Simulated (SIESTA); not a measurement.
TaS2:

```
Ta S
1.0
     3.33852    0.00000    0.00000
    -1.66926    2.89124    0.00000
     0.00000    0.00000   12.55107
Ta S
2 4
Direct
  0.00000 0.00000 0.75000
  0.00000 0.00000 0.25000
  0.33333 0.66667 0.37347
  0.66667 0.33333 0.87347
  0.66667 0.33333 0.62653
  0.33333 0.66667 0.12653
```

The cell is a database's computed one.

| Property | Result |
| --- | --- |
| Program | SIESTA 5.4.2 |
| Task | relaxation of cell and atoms |
| Functional | LDA |
| Potentials or basis | PseudoDojo 0.4 standard (LDA files) |
| Basis | DZP (energy shift 0.002 Ry) |
| Grid cutoff | 800 Ry |
| Energy shift | 0.002 Ry |
| k mesh | 9 × 9 × 3 |
| Occupations | fermi-dirac, width 0.05 eV |
| Spin | no spin polarisation |

At the start: pressure -4.7 GPa; volume 20.19 Å³/atom.

Task: Where does the relaxation end?

Result: Over 15 steps the energy falls by 42.9 meV/atom and the volume is 17.55 Å³/atom (-13.1 %); space group P6_3/mmc (No. 194, to 0.05 Å).

The path:
```
step  energy change (eV)  largest force (eV/Å)  pressure (GPa)  volume (Å³)
   1              0.0000                0.0286           -4.72       121.15
   2             -0.0686                0.4917           -0.14       117.12
   3              0.0838                1.4007            8.44       111.15
   4             -0.0687                0.5084            0.01       117.00
   5             -0.1107                0.0659           -0.32       114.45
   6             -0.0108                0.5621           -0.67       110.43
   7             -0.1107                0.0542           -0.33       114.38
   8             -0.1520                0.0343           -0.58       112.53
   9             -0.1945                0.0186           -0.68       110.43
  10             -0.2308                0.0000           -0.64       108.32
  11             -0.2546                0.0152           -0.32       106.20
  12             -0.2532                0.0328            0.28       104.08
  13             -0.2576                0.0216           -0.10       105.35
  14              0.3741                2.6722           14.89       102.36
  15             -0.2576                0.0004            0.01       105.32
```

Final structure:
```yaml
crystal:
  lattice:
    - [3.27305, 0.00000, 0.00000]
    - [-1.63653, 2.83454, 0.00000]
    - [0.00000, 0.00000, 11.35198]
  atoms:
    - { symbol: Ta, position: [0.00000, 0.00000, 0.75000] }
    - { symbol: Ta, position: [0.00000, 0.00000, 0.25000] }
    - { symbol: S, position: [0.33333, 0.66667, 0.38742] }
    - { symbol: S, position: [0.66667, 0.33333, 0.88742] }
    - { symbol: S, position: [0.66667, 0.33333, 0.61258] }
    - { symbol: S, position: [0.33333, 0.66667, 0.11258] }
```

Caveat: semicore shells carry a single zeta, which can move pressures by several GPa and volumes by a few percent; the basis of atomic orbitals isn't converged, which shifts pressures, moduli and gaps.

Run time: the LDA cell relaxation behind this (6 atoms in its input) took 24 min of wall time on one thread of Arm Neoverse V1. Launch command: `siesta < TaS2.fdf > TaS2.out 2>&1`. The host was shared with other jobs, which can slow a run.
